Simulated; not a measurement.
**NaScSe₂: do energies and stresses tell the same story?**

Method: DFT r2SCAN, scalar-relativistic, plane waves, PAW.

Cutoff 500 eV; k points 9×9×9 on the computed 4-atom cell (Γ-centred); Gaussian smearing, width 0.02 eV; no spin polarisation.

Relaxed cell: R-3m, a = 3.926 Å, b = 3.926 Å, c = 20.646 Å, α = 90.00°, β = 90.00°, γ = 120.00°, 4 atoms in the primitive cell. Whether it is the stable form of this composition wasn't checked.

Energies at zero smearing and pressures from the stress tensor, at volumes with shape and atoms relaxed:
| V (Å³/atom) | E − E(first) (meV/atom) | P (GPa) |
| --- | --- | --- |
| 21.588 | 0.00 | 3.31 |
| 22.277 | -10.29 | 1.51 |
| 22.966 | -13.45 | 0.00 |
| 23.655 | -10.58 | -1.30 |
| 24.344 | -2.60 | -2.38 |

**Question.** Check P = −dE/dV between neighbouring volumes, and get the bulk modulus from the pressures alone.

**Answer.** With 1 eV/Å³ = 160.2 GPa:
| middle V (Å³/atom) | −ΔE/ΔV (GPa) | mean P (GPa) |
| --- | --- | --- |
| 21.932 | 2.393 | 2.412 |
| 22.621 | 0.734 | 0.755 |
| 23.310 | -0.668 | -0.650 |
| 23.999 | -1.854 | -1.841 |

The two differ by 0.02 GPa at most. The mean of two end pressures misses the average over a step by about ΔV² P″/12, up to 0.03 GPa here; with that taken off 0.01 GPa remains. Around V = 22.966 Å³/atom, the two neighbours give B = −V ΔP/ΔV = 22.966 × 2.81 / 1.378 = 46.9 GPa, against B0 = 46.7 GPa from the Birch–Murnaghan fit of the energies.

Wall-clock times with 4 atoms in the input, where recorded: r2SCAN single point, 1.9 min; r2SCAN fixed-volume relaxation (4 runs), 2 to 2.7 min each; r2SCAN cell relaxation, 2.5 min. They ran on one thread (processor not recorded). Each time covers all that its run computed. The program was a development build.
